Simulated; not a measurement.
## Hf under changes of volume

One of the cells (22.380 Å³/atom); the others are scaled copies at fixed shape and fractional positions:

```
Hf
1.0
     3.19670    0.00000    0.00000
    -1.59835    2.76842    0.00000
     0.00000    0.00000    5.05780
Hf
2
Direct
  0.66667 0.33333 0.75000
  0.33333 0.66667 0.25000
```

```yaml
Program: an electronic-structure code
Functional: r2SCAN
Potentials_or_basis: all-electron LAPW, scalar-relativistic
Cutoff: 213 eV (chosen from the basis error)
Basis_error_allowed: 0.001 eV/atom
k_mesh: 10 × 10 × 5
Occupations: fermi-dirac, width 0.05 eV
Spin: no spin polarisation
```

```tsv
volume (Å³/atom)	energy over the lowest point (meV/atom)	pressure (GPa)
21.037	26.48	7.1
21.485	10.56	4.4
21.933	1.96	2.0
22.380	0.00	-0.3
22.828	3.92	-2.3
23.276	?	?
23.723	27.20	-5.9
```

Q: What does the run at 23.276 Å³/atom give?

A: Energy over the lowest point 13.12 meV/atom; pressure -4.2 GPa.

Worked out: A Birch-Murnaghan fit of order 3 (a polynomial in V^(-2/3)) to the other rows has its minimum at 22.30 Å³/atom with B0 = V·E''(V) = 107 GPa and B' = 4.3 at fixed shape and positions, which overstates the stiffness. It gives 13.19 meV/atom at 23.276 Å³/atom, against the run's 13.12, and -dE/dV = -4.2 GPa, against -4.2.

Energies are extrapolated to zero smearing.

Run times: 7 timed runs behind this (r2SCAN single point; inputs of 2 atoms) took 21 to 22 s of wall time each (median 21 s), on one thread of Arm Neoverse V1. Launch command: `dft run input.yaml --threads 1 --pin off --max-ram 3072MiB --backend cpu --events-out ev --progress --plain --runs-dir out`. The hosts were shared, so the times are rough. The program was a development build.
